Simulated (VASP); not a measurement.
# TiAs (P6_3/mmc) in VASP: a series of runs, part 5 of 8

VASP 6.6.1.

### Step 62. Equation of state, PBE, 17.13 Å³/atom

The input, INCAR:

```
  PREC = Accurate
  ENCUT = 450
  EDIFF = 1E-7
  ISMEAR = 1
  SIGMA = 0.02
  LREAL = F
  LASPH = T
  NELM = 100
  ALGO = Normal
  ISIF = 2
  LWAVE = F
  LCHARG = F
  GGA = PE
  ADDGRID = F
```

The input, KPOINTS:

```
regular mesh
0
Gamma
  11 11 6
```

The input, POSCAR:

```
TiAs
1.0
    3.6430113493      0.0000000000      0.0000000000
   -1.8215056747      3.1549403748      0.0000000000
    0.0000000000      0.0000000000      5.9628177581
As Ti
2 2
Direct
    0.3333333333      0.6666666667      0.2500000000
    0.6666666667      0.3333333333      0.7500000000
    0.0000000000      0.0000000000      0.0000000000
    0.0000000000      0.0000000000      0.5000000000
```

Command:

```console
> cat potpaw_PBE.64/As/POTCAR potpaw_PBE.64/Ti/POTCAR > POTCAR
> mpirun -np 1 vasp_std > vasp.out
```

Run time: 34 s. Hardware: 1 thread of Intel Xeon Platinum 8559C (Emerald Rapids), shared host; peak memory 0.2 GiB.

The run converged, but some of its settings lie outside the range that counts as converged, so its numbers aren't taken as properties of the crystal.

What came out:

```
Free energy            : -28.4335 eV
Pressure               : 4.6 GPa
Band gap on the k mesh : none (metal or under the smearing width)
```

### Step 63. Equation of state, PBE, 18.19 Å³/atom

INCAR is that of step 62.

KPOINTS is that of step 62.

The input, POSCAR:

```
TiAs
1.0
    3.7166273721      0.0000000000      0.0000000000
   -1.8583136860      3.2186937206      0.0000000000
    0.0000000000      0.0000000000      6.0833111867
As Ti
2 2
Direct
    0.3333333333      0.6666666667      0.2500000000
    0.6666666667      0.3333333333      0.7500000000
    0.0000000000      0.0000000000      0.0000000000
    0.0000000000      0.0000000000      0.5000000000
```

Potentials or basis: VASP PAW PBE potentials, release 64 (As, Ti).

Command:

```console
> cat potpaw_PBE.64/As/POTCAR potpaw_PBE.64/Ti/POTCAR > POTCAR
> mpirun -np 1 vasp_std > vasp.out
```

It took 35 s on 1 thread of Intel Xeon Platinum 8559C (Emerald Rapids), shared host; peak memory 0.2 GiB.

These settings aren't checked as converged: the numbers below hold their error.

What came out:

```yaml
Free_energy: -28.4513 eV
Pressure: -2.9 GPa
Band_gap_on_the_k_mesh: none (metal or under the smearing width)
```

### Step 64. Equation of state, PBE, 17.13 Å³/atom

Edit INCAR of step 63 so:

```diff
@@ -1,2 +1,2 @@
-  PREC = Accurate
+  PREC = Low
   ENCUT = 450
@@ -4,3 +4,3 @@
   ISMEAR = 1
-  SIGMA = 0.02
+  SIGMA = 0.1
   LREAL = F
```

KPOINTS is that of step 63.

The input, POSCAR:

```
TiAs
1.0
    3.6430113493      0.0000000000      0.0000000000
   -1.8215056747      3.1549403748      0.0000000000
    0.0000000000      0.0000000000      5.9628177581
As Ti
2 2
Direct
    0.3333333333      0.6666666667      0.2500000000
    0.6666666667      0.3333333333      0.7500000000
    0.0000000000      0.0000000000      0.0000000000
    0.0000000000      0.0000000000      0.5000000000
```

Command:

```console
> cat potpaw_PBE.64/As/POTCAR potpaw_PBE.64/Ti/POTCAR > POTCAR
> mpirun -np 1 vasp_std > vasp.out
```

Run time: 17 s. Hardware: 1 thread of Intel Xeon Platinum 8559C (Emerald Rapids), shared host; peak memory 0.15 GiB.

These settings aren't checked as converged: the numbers below hold their error.

What came out:

- Free energy: -28.4337 eV
- Pressure: 4.6 GPa
- Band gap on the k mesh: none (metal or under the smearing width)

### Step 65. Equation of state, PBE, 18.19 Å³/atom

INCAR is that of step 64.

KPOINTS is that of step 64.

The input, POSCAR:

```
TiAs
1.0
    3.7166273721      0.0000000000      0.0000000000
   -1.8583136860      3.2186937206      0.0000000000
    0.0000000000      0.0000000000      6.0833111867
As Ti
2 2
Direct
    0.3333333333      0.6666666667      0.2500000000
    0.6666666667      0.3333333333      0.7500000000
    0.0000000000      0.0000000000      0.0000000000
    0.0000000000      0.0000000000      0.5000000000
```

Command:

```console
> cat potpaw_PBE.64/As/POTCAR potpaw_PBE.64/Ti/POTCAR > POTCAR
> mpirun -np 1 vasp_std > vasp.out
```

It took 19 s on 1 thread of Intel Xeon Platinum 8559C (Emerald Rapids), shared host; peak memory 0.15 GiB.

The run converged, but some of its settings lie outside the range that counts as converged, so its numbers aren't taken as properties of the crystal.

Results:

```
Free energy            : -28.4516 eV
Pressure               : -2.9 GPa
Band gap on the k mesh : none (metal or under the smearing width)
```

### Step 66. Equation of state, PBE, 17.13 Å³/atom

Edit INCAR of step 65 so:

```diff
@@ -1,2 +1,2 @@
-  PREC = Low
+  PREC = Normal
   ENCUT = 450
```

KPOINTS is that of step 65.

The input, POSCAR:

```
TiAs
1.0
    3.6430113493      0.0000000000      0.0000000000
   -1.8215056747      3.1549403748      0.0000000000
    0.0000000000      0.0000000000      5.9628177581
As Ti
2 2
Direct
    0.3333333333      0.6666666667      0.2500000000
    0.6666666667      0.3333333333      0.7500000000
    0.0000000000      0.0000000000      0.0000000000
    0.0000000000      0.0000000000      0.5000000000
```

Potentials or basis: VASP PAW PBE potentials, release 64 (As, Ti).

Command:

```console
> cat potpaw_PBE.64/As/POTCAR potpaw_PBE.64/Ti/POTCAR > POTCAR
> mpirun -np 1 vasp_std > vasp.out
```

Wall time 24 s (1 thread of Intel Xeon Platinum 8559C (Emerald Rapids), shared host); peak memory 0.17 GiB.

The run converged, but some of its settings lie outside the range that counts as converged, so its numbers aren't taken as properties of the crystal.

What came out:

```
Free energy            : -28.4341 eV
Pressure               : 4.6 GPa
Band gap on the k mesh : none (metal or under the smearing width)
```

### Step 67. Equation of state, PBE, 18.19 Å³/atom

INCAR is that of step 66.

KPOINTS is that of step 66.

The input, POSCAR:

```
TiAs
1.0
    3.7166273721      0.0000000000      0.0000000000
   -1.8583136860      3.2186937206      0.0000000000
    0.0000000000      0.0000000000      6.0833111867
As Ti
2 2
Direct
    0.3333333333      0.6666666667      0.2500000000
    0.6666666667      0.3333333333      0.7500000000
    0.0000000000      0.0000000000      0.0000000000
    0.0000000000      0.0000000000      0.5000000000
```

Command:

```console
> cat potpaw_PBE.64/As/POTCAR potpaw_PBE.64/Ti/POTCAR > POTCAR
> mpirun -np 1 vasp_std > vasp.out
```

It took 26 s on 1 thread of Intel Xeon Platinum 8559C (Emerald Rapids), shared host; peak memory 0.17 GiB.

The run converged, but some of its settings lie outside the range that counts as converged, so its numbers aren't taken as properties of the crystal.

Results:

```
Free energy            : -28.4520 eV
Pressure               : -2.9 GPa
Band gap on the k mesh : none (metal or under the smearing width)
```

### Step 68. Equation of state, PBE, 17.13 Å³/atom

Edit INCAR of step 67 so:

```diff
@@ -1,2 +1,2 @@
-  PREC = Normal
+  PREC = Accurate
   ENCUT = 450
@@ -5,3 +5,3 @@
   SIGMA = 0.1
-  LREAL = F
+  LREAL = Auto
   LASPH = T
```

KPOINTS is that of step 67.

The input, POSCAR:

```
TiAs
1.0
    3.6430113493      0.0000000000      0.0000000000
   -1.8215056747      3.1549403748      0.0000000000
    0.0000000000      0.0000000000      5.9628177581
As Ti
2 2
Direct
    0.3333333333      0.6666666667      0.2500000000
    0.6666666667      0.3333333333      0.7500000000
    0.0000000000      0.0000000000      0.0000000000
    0.0000000000      0.0000000000      0.5000000000
```

Command:

```console
> cat potpaw_PBE.64/As/POTCAR potpaw_PBE.64/Ti/POTCAR > POTCAR
> mpirun -np 1 vasp_std > vasp.out
```

It took 67 s on 1 thread of Intel Xeon Platinum 8559C (Emerald Rapids), shared host; peak memory 0.18 GiB.

These settings aren't checked as converged: the numbers below hold their error.

Results:

| Property | Result |
| --- | --- |
| Free energy | -28.4347 eV |
| Pressure | 4.6 GPa |
| Band gap on the k mesh | none (metal or under the smearing width) |

### Step 69. Equation of state, PBE, 18.19 Å³/atom

INCAR is that of step 68.

KPOINTS is that of step 68.

The input, POSCAR:

```
TiAs
1.0
    3.7166273721      0.0000000000      0.0000000000
   -1.8583136860      3.2186937206      0.0000000000
    0.0000000000      0.0000000000      6.0833111867
As Ti
2 2
Direct
    0.3333333333      0.6666666667      0.2500000000
    0.6666666667      0.3333333333      0.7500000000
    0.0000000000      0.0000000000      0.0000000000
    0.0000000000      0.0000000000      0.5000000000
```

Potentials or basis: VASP PAW PBE potentials, release 64 (As, Ti).

Command:

```console
> cat potpaw_PBE.64/As/POTCAR potpaw_PBE.64/Ti/POTCAR > POTCAR
> mpirun -np 1 vasp_std > vasp.out
```

It took 54 s on 1 thread of Intel Xeon Platinum 8559C (Emerald Rapids), shared host; peak memory 0.18 GiB.

The run converged, but some of its settings lie outside the range that counts as converged, so its numbers aren't taken as properties of the crystal.

What came out:

```
Free energy            : -28.4527 eV
Pressure               : -2.9 GPa
Band gap on the k mesh : none (metal or under the smearing width)
```

### Step 70. Equation of state, PBE, 17.13 Å³/atom

Edit INCAR of step 69 so:

```diff
@@ -2,6 +2,6 @@
   ENCUT = 450
-  EDIFF = 1E-7
+  EDIFF = 0.01
   ISMEAR = 1
   SIGMA = 0.1
-  LREAL = Auto
+  LREAL = F
   LASPH = T
```

KPOINTS is that of step 69.

The input, POSCAR:

```
TiAs
1.0
    3.6430113493      0.0000000000      0.0000000000
   -1.8215056747      3.1549403748      0.0000000000
    0.0000000000      0.0000000000      5.9628177581
As Ti
2 2
Direct
    0.3333333333      0.6666666667      0.2500000000
    0.6666666667      0.3333333333      0.7500000000
    0.0000000000      0.0000000000      0.0000000000
    0.0000000000      0.0000000000      0.5000000000
```

Command:

```console
> cat potpaw_PBE.64/As/POTCAR potpaw_PBE.64/Ti/POTCAR > POTCAR
> mpirun -np 1 vasp_std > vasp.out
```

Wall time 37 s (1 thread of Intel Xeon Platinum 8559C (Emerald Rapids), shared host); peak memory 0.2 GiB.

These settings aren't checked as converged: the numbers below hold their error.

What came out:

* Free energy: -28.4341 eV
* Pressure: 4.9 GPa
* Band gap on the k mesh: none (metal or under the smearing width)

### Step 71. Equation of state, PBE, 18.19 Å³/atom

INCAR is that of step 70.

KPOINTS is that of step 70.

The input, POSCAR:

```
TiAs
1.0
    3.7166273721      0.0000000000      0.0000000000
   -1.8583136860      3.2186937206      0.0000000000
    0.0000000000      0.0000000000      6.0833111867
As Ti
2 2
Direct
    0.3333333333      0.6666666667      0.2500000000
    0.6666666667      0.3333333333      0.7500000000
    0.0000000000      0.0000000000      0.0000000000
    0.0000000000      0.0000000000      0.5000000000
```

Command:

```console
> cat potpaw_PBE.64/As/POTCAR potpaw_PBE.64/Ti/POTCAR > POTCAR
> mpirun -np 1 vasp_std > vasp.out
```

Run time: 22 s. Hardware: 1 thread of Intel Xeon Platinum 8559C (Emerald Rapids), shared host; peak memory 0.2 GiB.

The run converged, but some of its settings lie outside the range that counts as converged, so its numbers aren't taken as properties of the crystal.

Results:

```
Free energy            : -28.4520 eV
Pressure               : -3.0 GPa
Band gap on the k mesh : none (metal or under the smearing width)
```

### Step 72. Equation of state, PBE, 17.13 Å³/atom

Edit INCAR of step 71 so:

```diff
@@ -2,3 +2,3 @@
   ENCUT = 450
-  EDIFF = 0.01
+  EDIFF = 0.001
   ISMEAR = 1
```

KPOINTS is that of step 71.

The input, POSCAR:

```
TiAs
1.0
    3.6430113493      0.0000000000      0.0000000000
   -1.8215056747      3.1549403748      0.0000000000
    0.0000000000      0.0000000000      5.9628177581
As Ti
2 2
Direct
    0.3333333333      0.6666666667      0.2500000000
    0.6666666667      0.3333333333      0.7500000000
    0.0000000000      0.0000000000      0.0000000000
    0.0000000000      0.0000000000      0.5000000000
```

Potentials or basis: VASP PAW PBE potentials, release 64 (As, Ti).

Command:

```console
> cat potpaw_PBE.64/As/POTCAR potpaw_PBE.64/Ti/POTCAR > POTCAR
> mpirun -np 1 vasp_std > vasp.out
```

Run time: 36 s. Hardware: 1 thread of Intel Xeon Platinum 8559C (Emerald Rapids), shared host; peak memory 0.2 GiB.

These settings aren't checked as converged: the numbers below hold their error.

What came out:

```yaml
Free_energy: -28.4341 eV
Pressure: 4.5 GPa
Band_gap_on_the_k_mesh: none (metal or under the smearing width)
```

### Step 73. Equation of state, PBE, 18.19 Å³/atom

INCAR is that of step 72.

KPOINTS is that of step 72.

The input, POSCAR:

```
TiAs
1.0
    3.7166273721      0.0000000000      0.0000000000
   -1.8583136860      3.2186937206      0.0000000000
    0.0000000000      0.0000000000      6.0833111867
As Ti
2 2
Direct
    0.3333333333      0.6666666667      0.2500000000
    0.6666666667      0.3333333333      0.7500000000
    0.0000000000      0.0000000000      0.0000000000
    0.0000000000      0.0000000000      0.5000000000
```

Command:

```console
> cat potpaw_PBE.64/As/POTCAR potpaw_PBE.64/Ti/POTCAR > POTCAR
> mpirun -np 1 vasp_std > vasp.out
```

Run time: 41 s. Hardware: 1 thread of Intel Xeon Platinum 8559C (Emerald Rapids), shared host; peak memory 0.2 GiB.

These settings aren't checked as converged: the numbers below hold their error.

Results:

```yaml
Free_energy: -28.4520 eV
Pressure: -3.0 GPa
Band_gap_on_the_k_mesh: none (metal or under the smearing width)
```

### Step 74. Equation of state, PBE, 17.13 Å³/atom

Edit INCAR of step 73 so:

```diff
@@ -2,3 +2,3 @@
   ENCUT = 450
-  EDIFF = 0.001
+  EDIFF = 1E-4
   ISMEAR = 1
```

KPOINTS is that of step 73.

The input, POSCAR:

```
TiAs
1.0
    3.6430113493      0.0000000000      0.0000000000
   -1.8215056747      3.1549403748      0.0000000000
    0.0000000000      0.0000000000      5.9628177581
As Ti
2 2
Direct
    0.3333333333      0.6666666667      0.2500000000
    0.6666666667      0.3333333333      0.7500000000
    0.0000000000      0.0000000000      0.0000000000
    0.0000000000      0.0000000000      0.5000000000
```

Command:

```console
> cat potpaw_PBE.64/As/POTCAR potpaw_PBE.64/Ti/POTCAR > POTCAR
> mpirun -np 1 vasp_std > vasp.out
```

It took 34 s on 1 thread of Intel Xeon Platinum 8559C (Emerald Rapids), shared host; peak memory 0.2 GiB.

The run converged, but some of its settings lie outside the range that counts as converged, so its numbers aren't taken as properties of the crystal.

Results:

* Free energy: -28.4341 eV
* Pressure: 4.7 GPa
* Band gap on the k mesh: none (metal or under the smearing width)

### Step 75. Equation of state, PBE, 18.19 Å³/atom

INCAR is that of step 74.

KPOINTS is that of step 74.

The input, POSCAR:

```
TiAs
1.0
    3.7166273721      0.0000000000      0.0000000000
   -1.8583136860      3.2186937206      0.0000000000
    0.0000000000      0.0000000000      6.0833111867
As Ti
2 2
Direct
    0.3333333333      0.6666666667      0.2500000000
    0.6666666667      0.3333333333      0.7500000000
    0.0000000000      0.0000000000      0.0000000000
    0.0000000000      0.0000000000      0.5000000000
```

Potentials or basis: VASP PAW PBE potentials, release 64 (As, Ti).

Command:

```console
> cat potpaw_PBE.64/As/POTCAR potpaw_PBE.64/Ti/POTCAR > POTCAR
> mpirun -np 1 vasp_std > vasp.out
```

Run time: 32 s. Hardware: 1 thread of Intel Xeon Platinum 8559C (Emerald Rapids), shared host; peak memory 0.21 GiB.

These settings aren't checked as converged: the numbers below hold their error.

Results:

| Property | Result |
| --- | --- |
| Free energy | -28.4520 eV |
| Pressure | -2.8 GPa |
| Band gap on the k mesh | none (metal or under the smearing width) |

### Step 76. Equation of state, PBE, 17.13 Å³/atom

Edit INCAR of step 75 so:

```diff
@@ -2,3 +2,3 @@
   ENCUT = 450
-  EDIFF = 1E-4
+  EDIFF = 1E-5
   ISMEAR = 1
```

KPOINTS is that of step 75.

The input, POSCAR:

```
TiAs
1.0
    3.6430113493      0.0000000000      0.0000000000
   -1.8215056747      3.1549403748      0.0000000000
    0.0000000000      0.0000000000      5.9628177581
As Ti
2 2
Direct
    0.3333333333      0.6666666667      0.2500000000
    0.6666666667      0.3333333333      0.7500000000
    0.0000000000      0.0000000000      0.0000000000
    0.0000000000      0.0000000000      0.5000000000
```

Command:

```console
> cat potpaw_PBE.64/As/POTCAR potpaw_PBE.64/Ti/POTCAR > POTCAR
> mpirun -np 1 vasp_std > vasp.out
```

It took 53 s on 1 thread of Intel Xeon Platinum 8559C (Emerald Rapids), shared host; peak memory 0.2 GiB.

These settings aren't checked as converged: the numbers below hold their error.

Results:

| Property | Result |
| --- | --- |
| Free energy | -28.4341 eV |
| Pressure | 4.6 GPa |
| Band gap on the k mesh | none (metal or under the smearing width) |

### Step 77. Equation of state, PBE, 18.19 Å³/atom

INCAR is that of step 76.

KPOINTS is that of step 76.

The input, POSCAR:

```
TiAs
1.0
    3.7166273721      0.0000000000      0.0000000000
   -1.8583136860      3.2186937206      0.0000000000
    0.0000000000      0.0000000000      6.0833111867
As Ti
2 2
Direct
    0.3333333333      0.6666666667      0.2500000000
    0.6666666667      0.3333333333      0.7500000000
    0.0000000000      0.0000000000      0.0000000000
    0.0000000000      0.0000000000      0.5000000000
```

Command:

```console
> cat potpaw_PBE.64/As/POTCAR potpaw_PBE.64/Ti/POTCAR > POTCAR
> mpirun -np 1 vasp_std > vasp.out
```

Wall time 49 s (1 thread of Intel Xeon Platinum 8559C (Emerald Rapids), shared host); peak memory 0.2 GiB.

These settings aren't checked as converged: the numbers below hold their error.

What came out:

```yaml
Free_energy: -28.4520 eV
Pressure: -2.9 GPa
Band_gap_on_the_k_mesh: none (metal or under the smearing width)
```

### Step 78. Equation of state, PBE, 17.13 Å³/atom

Edit INCAR of step 77 so:

```diff
@@ -2,3 +2,3 @@
   ENCUT = 450
-  EDIFF = 1E-5
+  EDIFF = 1E-6
   ISMEAR = 1
```

KPOINTS is that of step 77.

The input, POSCAR:

```
TiAs
1.0
    3.6430113493      0.0000000000      0.0000000000
   -1.8215056747      3.1549403748      0.0000000000
    0.0000000000      0.0000000000      5.9628177581
As Ti
2 2
Direct
    0.3333333333      0.6666666667      0.2500000000
    0.6666666667      0.3333333333      0.7500000000
    0.0000000000      0.0000000000      0.0000000000
    0.0000000000      0.0000000000      0.5000000000
```

Potentials or basis: VASP PAW PBE potentials, release 64 (As, Ti).

Command:

```console
> cat potpaw_PBE.64/As/POTCAR potpaw_PBE.64/Ti/POTCAR > POTCAR
> mpirun -np 1 vasp_std > vasp.out
```

Run time: 39 s. Hardware: 1 thread of Intel Xeon Platinum 8559C (Emerald Rapids), shared host; peak memory 0.2 GiB.

The run converged, but some of its settings lie outside the range that counts as converged, so its numbers aren't taken as properties of the crystal.

What came out:

```yaml
Free_energy: -28.4341 eV
Pressure: 4.6 GPa
Band_gap_on_the_k_mesh: none (metal or under the smearing width)
```

### Step 79. Equation of state, PBE, 18.19 Å³/atom

INCAR is that of step 78.

KPOINTS is that of step 78.

The input, POSCAR:

```
TiAs
1.0
    3.7166273721      0.0000000000      0.0000000000
   -1.8583136860      3.2186937206      0.0000000000
    0.0000000000      0.0000000000      6.0833111867
As Ti
2 2
Direct
    0.3333333333      0.6666666667      0.2500000000
    0.6666666667      0.3333333333      0.7500000000
    0.0000000000      0.0000000000      0.0000000000
    0.0000000000      0.0000000000      0.5000000000
```

Command:

```console
> cat potpaw_PBE.64/As/POTCAR potpaw_PBE.64/Ti/POTCAR > POTCAR
> mpirun -np 1 vasp_std > vasp.out
```

Run time: 36 s. Hardware: 1 thread of Intel Xeon Platinum 8559C (Emerald Rapids), shared host; peak memory 0.2 GiB.

These settings aren't checked as converged: the numbers below hold their error.

Results:

* Free energy: -28.4520 eV
* Pressure: -2.9 GPa
* Band gap on the k mesh: none (metal or under the smearing width)

(Continued in part 6 of 8.)
